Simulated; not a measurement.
**WO₃: the gap under strain, fitted and tested**

Plane-wave DFT, PBE+U, scalar-relativistic PAW potentials, cutoff 420 eV, no spin-orbit coupling; no spin polarisation. U_eff = 6.2 eV on W. WO₃ in space group Pm-3m, which needn't be the usual phase of this composition. Biaxial strain in the a-b plane; c and atoms relaxed (conventional cell); Kohn–Sham gaps sought over the whole zone.

| strain (%) | space group | gap (eV) |
| --- | --- | --- |
| -6.0 | P4/mmm | 1.129 |
| -4.0 | P4/mmm | ? |
| -2.0 | P4/mmm | 1.093 |
| +0.0 | Pm-3m | 1.061 |
| +2.0 | P4/mmm | 0.918 |
| +4.0 | P4/mmm | 0.784 |
| +6.0 | P4/mmm | 0.658 |

Question: Fit the given gaps and predict the missing one.

Answer: Next to zero the slopes are -16 meV per % on the compressed side and -71 on the stretched side. The slope drops at zero, where the strain lowers the symmetry and can split a degenerate edge, with another member setting the gap on each side, so only the side of the missing row is fitted, by a line: E_g = 1.065 -0.0110 ε eV (ε in %; scatter 4 meV). At -4.0 % this gives 1.109 eV; the run gave 1.114 eV, 5 meV away. The fit holds.

Spin-orbit coupling, left out, matters for bands of heavy elements.

Cost: about 3.5 core-minutes for the runs cited, on Intel Xeon Platinum 8488C (Sapphire Rapids) (shared hosts).